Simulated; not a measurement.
Input, command and steps of a relaxation.

```yaml
crystal:
  lattice:
    - [-3.9266814076, 3.9266814076, 3.9266814076]
    - [3.9266814076, -3.9266814076, 3.9266814076]
    - [3.9266814076, 3.9266814076, -3.9266814076]
  atoms:
    - { symbol: Pt, position: [0.9976926435, 0.5024064301, 0.4997198671], spin: 0.16 }
    - { symbol: Mn, position: [0.5004018365, 0.0012744304, 0.4992852994], spin: 4.18 }
    - { symbol: Pt, position: [0.4967743728, 0.5029707853, 0.999239928], spin: 0.16 }
    - { symbol: Pt, position: [0.0019834113, 0.0032722331, 0.0027353157], spin: 0.16 }
    - { symbol: Pt, position: [0.5012307649, 0.250639386, 0.2526515341], spin: 0.16 }
    - { symbol: Pt, position: [9.73891e-05, 0.7494711526, 0.2551701843], spin: 0.16 }
    - { symbol: Pt, position: [0.0016649376, 0.2487570389, 0.7474317229], spin: 0.16 }
    - { symbol: Pt, position: [0.4960714063, 0.7481759732, 0.7449583876], spin: 0.16 }
    - { symbol: Pt, position: [0.7513148995, 0.4976763603, 0.7446140637], spin: 0.16 }
    - { symbol: Pt, position: [0.2465295725, 0.0039809356, 0.7505445967], spin: 0.16 }
    - { symbol: Mn, position: [0.2480077436, 0.5018026201, 0.2505005979], spin: 4.18 }
    - { symbol: Pt, position: [0.7454083789, 0.9979849198, 0.2502864435], spin: 0.16 }
    - { symbol: Pt, position: [0.7476415771, 0.7480854055, 0.4978013939], spin: 0.16 }
    - { symbol: Mn, position: [0.2497808538, 0.2523024815, 0.5009285605], spin: 4.18 }
    - { symbol: Mn, position: [0.2495542039, 0.7538087368, 0.0019132071], spin: 4.18 }
    - { symbol: Pt, position: [0.7477456587, 0.2437305089, 0.9987765403], spin: 0.16 }
  symmetry: { detect: false }
basis:
  ecutwfc: 420
kpoints:
  mp_grid: { grid: [3, 3, 3], shift: [0.0, 0.0, 0.0] }
hamiltonian:
  xc: pbe
scf:
  occupations: { method: gaussian, width: 0.1 }
  lower_state_search: "off"
output:
  forces: true
  stress: true
  eigenvalues: true
  populations: true
magnetization:
  spin_polarized: true
relax:
  adjacent_minimum: "off"
  f_tol: 0.04
  max_steps: 50
  cell: { stress_tol: 0.3 }
```

```bash
dft run input.yaml --threads 4 --pin off --max-ram 9216MiB --backend cpu --events-out ev --progress --plain --runs-dir out
```

Computed with DFT PBE, scalar-relativistic, plane waves, PAW.

Of 6 frames 6 are shown, positions in Å and forces in eV/Å; the SCF threshold varies from step to step. Steps run on the plane waves of an earlier cell, with a Pulay correction in the pressure. The basis is chosen afresh for the last frame, the zero of the energies, and can be on the way; energy and pressure step there, also at an unchanged geometry.

```xyz
16
Lattice="-3.9267 3.9267 3.9267 3.9267 -3.9267 3.9267 3.9267 3.9267 -3.9267" Properties=species:S:1:pos:R:3:forces:R:3 pbc="T T T" step=1 free_energy_over_end_meV_per_atom=23.58 pressure_GPa=2.25
Pt    0.0174    3.9071    3.9282   -0.5490    0.9520    0.2470
Mn    0.0006    3.9204    0.0094    0.3770    0.7110    0.1230
Pt    3.9480    3.8994    0.0020    0.1150   -0.2610   -0.1760
Pt    0.0158    0.0057    0.0099    0.3570    0.4700    0.0310
Pt    0.0081    1.9761    1.9603    0.2410   -0.2240   -0.7440
Pt    3.9445   -1.9406    1.9413   -0.6380    0.2550    1.1090
Pt    3.9052    1.9647   -1.9516    0.5580   -0.0360    0.0760
Pt    3.9151    1.9353    1.9605   -0.3150   -0.2950   -0.1140
Pt    1.9279    3.9198    1.9805    0.3240    0.1700   -0.7010
Pt    1.9947    3.8996   -1.9635   -0.4920    0.2330    0.4500
Mn    1.9802   -0.0129    1.9606   -0.4110    0.0190   -0.3130
Pt    1.9746   -0.0090    5.8630    0.0600   -0.1470   -0.1760
Pt    1.9565    1.9530    3.9185    0.6730   -0.8740   -0.4100
Mn    1.9769    1.9571    0.0045    0.2430   -0.0800   -0.1910
Mn    1.9876   -1.9725    3.9324   -0.4110   -0.5320    0.1830
Pt    1.9428    5.9010   -0.0287   -0.1320   -0.3590    0.6050
16
Lattice="-3.9439 3.9662 3.9394 3.9536 -3.9759 3.9589 3.9464 3.9784 -3.9492" Properties=species:S:1:pos:R:3:forces:R:3 pbc="T T T" step=2 free_energy_over_end_meV_per_atom=8.66 pressure_GPa=-2.93
Pt   -0.0365    4.0171    3.9586    0.1690   -0.6310   -0.2190
Mn    0.0346    4.0586    0.0305   -0.0500   -0.0600    0.0550
Pt    4.0019    3.9231   -0.0194    0.0640    0.3260    0.0080
Pt    0.0561    0.0478    0.0072   -0.2100   -0.4210   -0.1130
Pt    0.0529    1.9904    1.8624   -0.0480    0.2170    0.5240
Pt    3.8831   -1.9026    2.1206    0.1230    0.0810   -0.3470
Pt    3.9978    1.9991   -1.9609   -0.2850   -0.0390   -0.0410
Pt    3.8920    1.9216    1.9711    0.2460    0.3080    0.0570
Pt    1.9983    3.9628    1.9075   -0.1580   -0.2180    0.4590
Pt    1.9478    3.9600   -1.9219    0.1950   -0.1710   -0.2590
Mn    1.9317   -0.0133    1.9423    0.0000   -0.0170    0.0450
Pt    1.9995   -0.0512    5.8733   -0.0230    0.0230    0.1050
Pt    2.0200    1.8909    3.9114   -0.3900    0.3260    0.2400
Mn    2.0372    1.9823   -0.0529   -0.0300    0.0080   -0.0750
Mn    1.9364   -2.0780    3.9995    0.0260   -0.0100    0.0170
Pt    1.9691    5.9399    0.0326    0.3720    0.2790   -0.4560
16
Lattice="-3.8816 3.9335 3.9069 3.8906 -3.9348 3.9172 3.9116 3.9647 -3.9082" Properties=species:S:1:pos:R:3:forces:R:3 pbc="T T T" step=3 free_energy_over_end_meV_per_atom=1.86 pressure_GPa=2.51
Pt   -0.0106    3.9511    3.9233    0.0380    0.0010   -0.0220
Mn    0.0407    4.0387    0.0458    0.0100   -0.0240   -0.0990
Pt    3.9802    3.9433   -0.0197   -0.0760    0.0180    0.0260
Pt    0.0290    0.0152    0.0060    0.0020   -0.0580   -0.0370
Pt    0.0613    1.9834    1.8621   -0.0250    0.0320    0.1050
Pt    3.8221   -1.8685    2.0928    0.0840   -0.0420   -0.0990
Pt    3.9443    1.9873   -1.9336   -0.0290    0.0020   -0.0590
Pt    3.8764    1.9459    1.9382   -0.0430    0.0180    0.0850
Pt    1.9713    3.9411    1.9184    0.0480   -0.0390    0.0460
Pt    1.9511    3.9231   -1.9122    0.0270    0.0010   -0.0770
Mn    1.9043   -0.0062    1.9254    0.0500    0.0250    0.0080
Pt    1.9721   -0.0180    5.8260   -0.0220   -0.0270    0.0560
Pt    1.9784    1.9176    3.8959   -0.0080    0.0850   -0.0010
Mn    2.0188    1.9777   -0.0584   -0.0510   -0.0310    0.0940
Mn    1.9062   -2.0539    3.9645    0.0230    0.0270   -0.0440
Pt    1.9914    5.9214   -0.0038   -0.0280    0.0110    0.0180
16
Lattice="-3.9081 3.9473 3.9328 3.9114 -3.9490 3.9378 3.9291 3.9700 -3.9346" Properties=species:S:1:pos:R:3:forces:R:3 pbc="T T T" step=4 free_energy_over_end_meV_per_atom=0.12 pressure_GPa=-0.29
Pt   -0.0146    3.9656    3.9441    0.0060    0.0180   -0.0060
Mn    0.0389    4.0413    0.0356    0.0170    0.0280   -0.0150
Pt    3.9853    3.9446   -0.0192   -0.0190    0.0040    0.0050
Pt    0.0322    0.0165    0.0056    0.0120    0.0010    0.0000
Pt    0.0519    1.9898    1.8886   -0.0070   -0.0030    0.0160
Pt    3.8549   -1.8855    2.0833    0.0110   -0.0040    0.0010
Pt    3.9563    1.9882   -1.9536    0.0030    0.0050   -0.0150
Pt    3.8899    1.9467    1.9554   -0.0190    0.0000    0.0160
Pt    1.9752    3.9480    1.9351    0.0130   -0.0080   -0.0090
Pt    1.9622    3.9342   -1.9341    0.0000    0.0000   -0.0090
Mn    1.9182   -0.0070    1.9378   -0.0140   -0.0070   -0.0090
Pt    1.9753   -0.0241    5.8612   -0.0020   -0.0040    0.0050
Pt    1.9823    1.9222    3.9175    0.0090    0.0050   -0.0040
Mn    2.0192    1.9777   -0.0488    0.0080   -0.0090   -0.0010
Mn    1.9206   -2.0554    3.9788   -0.0070   -0.0130    0.0020
Pt    1.9893    5.9345   -0.0020   -0.0100   -0.0130    0.0240
16
Lattice="-3.9076 3.9428 3.9319 3.9109 -3.9477 3.9401 3.9258 3.9659 -3.9368" Properties=species:S:1:pos:R:3:forces:R:3 pbc="T T T" step=5 free_energy_over_end_meV_per_atom=0.06 pressure_GPa=0.00
Pt   -0.0146    3.9617    3.9419   -0.0030   -0.0040    0.0000
Mn    0.0401    4.0397    0.0321   -0.0050   -0.0060   -0.0060
Pt    3.9792    3.9388   -0.0191   -0.0010   -0.0050   -0.0030
Pt    0.0344    0.0178    0.0051   -0.0030   -0.0020   -0.0020
Pt    0.0491    1.9863    1.8913    0.0000    0.0040   -0.0030
Pt    3.8561   -1.8859    2.0847   -0.0050    0.0060    0.0000
Pt    3.9536    1.9862   -1.9560    0.0010    0.0010   -0.0040
Pt    3.8851    1.9415    1.9567    0.0010    0.0040    0.0040
Pt    1.9734    3.9410    1.9331    0.0000   -0.0020    0.0030
Pt    1.9605    3.9315   -1.9376   -0.0010   -0.0040    0.0010
Mn    1.9150   -0.0087    1.9367    0.0060   -0.0100    0.0150
Pt    1.9743   -0.0278    5.8618    0.0020   -0.0060   -0.0020
Pt    1.9806    1.9180    3.9173    0.0040   -0.0020    0.0000
Mn    2.0187    1.9726   -0.0497   -0.0040    0.0100   -0.0030
Mn    1.9198   -2.0572    3.9797    0.0050    0.0120    0.0010
Pt    1.9858    5.9269   -0.0013    0.0020    0.0020    0.0000
16
Lattice="-3.9076 3.9428 3.9319 3.9109 -3.9477 3.9401 3.9258 3.9659 -3.9368" Properties=species:S:1:pos:R:3:forces:R:3 pbc="T T T" step=6 free_energy_over_end_meV_per_atom=0.00 pressure_GPa=0.00
Pt   -0.0146    3.9617    3.9419   -0.0030   -0.0040    0.0000
Mn    0.0401    4.0397    0.0321   -0.0050   -0.0060   -0.0060
Pt    3.9792    3.9388   -0.0191   -0.0010   -0.0050   -0.0030
Pt    0.0344    0.0178    0.0051   -0.0030   -0.0020   -0.0020
Pt    0.0491    1.9863    1.8913    0.0000    0.0040   -0.0030
Pt    3.8561   -1.8859    2.0847   -0.0050    0.0060    0.0000
Pt    3.9536    1.9862   -1.9560    0.0010    0.0010   -0.0040
Pt    3.8851    1.9415    1.9567    0.0010    0.0040    0.0040
Pt    1.9734    3.9410    1.9331    0.0000   -0.0020    0.0030
Pt    1.9605    3.9315   -1.9376   -0.0010   -0.0040    0.0010
Mn    1.9150   -0.0087    1.9367    0.0060   -0.0100    0.0150
Pt    1.9743   -0.0278    5.8618    0.0020   -0.0060   -0.0020
Pt    1.9806    1.9180    3.9173    0.0040   -0.0020    0.0000
Mn    2.0187    1.9726   -0.0497   -0.0040    0.0100   -0.0030
Mn    1.9198   -2.0572    3.9797    0.0050    0.0120    0.0010
Pt    1.9858    5.9269   -0.0013    0.0020    0.0020    0.0000
```

The run took 12 min on 4 threads of Intel(R) Xeon(R) Processor @ 2.50GHz (Skylake/Cascade Lake), on a shared host, peak memory 1.7 GiB.

The k mesh is coarse. Spin-orbit coupling is left out, which matters for the bands of heavy elements. Only parallel moments were tried here.